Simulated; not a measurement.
**How settings move the results for ZnNi**

```xyz
2
Lattice="2.9083 0.0000 0.0000 0.0000 2.9083 0.0000 0.0000 0.0000 2.9083" Properties=species:S:1:pos:R:3 pbc="T T T"
Zn    1.4542    1.4542    1.4542
Ni    0.0000    0.0000    0.0000
```

Atom numbers follow the list: Zn1, Ni2.

The conventional cell has a = 2.908 Å, b = 2.908 Å, c = 2.908 Å, α = 90.00°, β = 90.00°, γ = 90.00°. Zn (atom 1) is surrounded by 8 Ni at 2.52 Å. Ni (atom 2) has 8 Zn at 2.52 Å as nearest neighbours.

The geometry is COD entry 1523806, unchecked; take it as a test cell. It is an old determination, and later ones may differ.

All numbers below come from an electronic-structure code, DFT, PBE, all-electron LAPW, scalar-relativistic.

Settings: a Γ-centred 13×13×13 k mesh, Fermi–Dirac smearing of 0.08 eV, basis error target 0.25 meV/atom, spin-polarised from start moments Ni2 1.5 μB (the moments died away, and the run ended non-magnetic). One setting is then changed at a time.

| basis error target (meV/atom) | free energy less the base's (meV/atom) | P (GPa) | cutoff chosen (eV) |
| --- | --- | --- | --- |
| 0.25 (base) | 0.0 | -2.51 | 350 |
| 3 | 0.5 | -2.50 | 267 |
| 10 | 2.0 | -2.48 | 229 |
| 30 | 6.2 | -2.42 | 197 |
| 0.1 | 0.0 | -2.51 | 383 |

Run times: 5 timed runs behind this (inputs of 2 atoms) took 22 to 78 s of wall time each (median 32 s), on one thread (processor not recorded). The program was a development build.
